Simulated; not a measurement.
**CaZn₂As₂, a database entry at a rescaled volume**

```
As Ca Zn
1.0
     4.16036    0.00000    0.00000
    -2.08018    3.60298    0.00000
     0.00000    0.00000    7.00724
As Ca Zn
2 1 2
Direct
  0.33330 0.66670 0.25830
  0.66670 0.33330 0.74170
  0.00000 0.00000 0.00000
  0.33330 0.66670 0.63030
  0.66670 0.33330 0.36970
```

Method: PBE, no spin polarisation; PAW, plane waves to 420 eV, 9×9×5 Γ-centred mesh, fermi-dirac occupations (width 0.1 eV), atoms fixed.

(1) How is the charge shared?

(2) What is the band gap?

(3) Which atom feels the largest force, and which way?

(4) What do density and ELF say about some of the short contacts?

Origin: a database entry at a rescaled volume.

Results:

(1) Bader charges in e: Ca +1.38, Zn +0.48, As -1.18. In the mean Ca gives up most and As takes most.

(2) The gap is 0.44 eV, direct at the points sampled.

(3) The largest is on As2 (and as large on other atoms): 0.07 eV/Å, components (0.00, 0.00, 0.07). It makes 108° with the line to a nearest neighbour, Zn4 at 2.53 Å.

(4) As–Zn at 2.53 Å: least valence density 0.37 e/Å³ and ELF 0.36 there. Ca–As at 3.01 Å: least valence density 0.14 e/Å³ and ELF 0.12 there, a closed-shell (ionic or weak) contact. Ca–Zn at 3.53 Å: least valence density 0.07 e/Å³ and ELF 0.05 there. These are pseudo-fields; inside the PAW spheres they differ from the all-electron ones.

Run time: the run behind this (5 atoms in its input) took 52 s (wall time) on one thread (processor not recorded). The program was a development build.
